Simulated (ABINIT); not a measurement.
Crystal: TiSe2.

```
Se Ti
1.0
     3.53600    0.00000    0.00000
    -1.76800    3.06227    0.00000
     0.00000    0.00000    6.00400
Se Ti
2 1
Direct
  0.66667 0.33333 0.74480
  0.33333 0.66667 0.25520
  0.00000 0.00000 0.00000
```

Base run:

| Quantity | Value |
| --- | --- |
| Program | ABINIT 10.8.3 (patched build) |
| Functional | PBEsol |
| Potentials or basis | PseudoDojo NC SR PBEsol v0.4.1 standard |
| Cutoff | 1061 eV |
| k mesh | 7 × 7 × 4 |
| Occupations | fermi-dirac, width 0.05 eV |
| Spin | no spin polarisation |

Its results: band gap on the k mesh none (metal or under the smearing width); pressure -2.9 GPa; largest force 0.089 eV/Å.

Problem. The run is repeated on the same cell with these changes: functional from PBEsol to LDA; potentials or basis from PseudoDojo NC SR PBEsol v0.4.1 standard to PseudoDojo NC SR LDA v0.4.1 standard. What comes out?

Solution. Band gap on the k mesh none (metal or under the smearing width); pressure -5.3 GPa; largest force 0.272 eV/Å.

Caveats: this functional lacks dispersion, which binds the layers, so the pressure and a relaxed spacing across them are unreliable (some runs).

Wall times with 3 atoms in the input: LDA single point, 2 min on one thread of Intel Xeon 6975P-C (Granite Rapids); PBEsol single point, 2.6 min on one thread of Arm Neoverse V2. Launch command: `abinit run.abi > log 2>&1`. This isn't a like-for-like benchmark. The hosts were shared with other jobs.
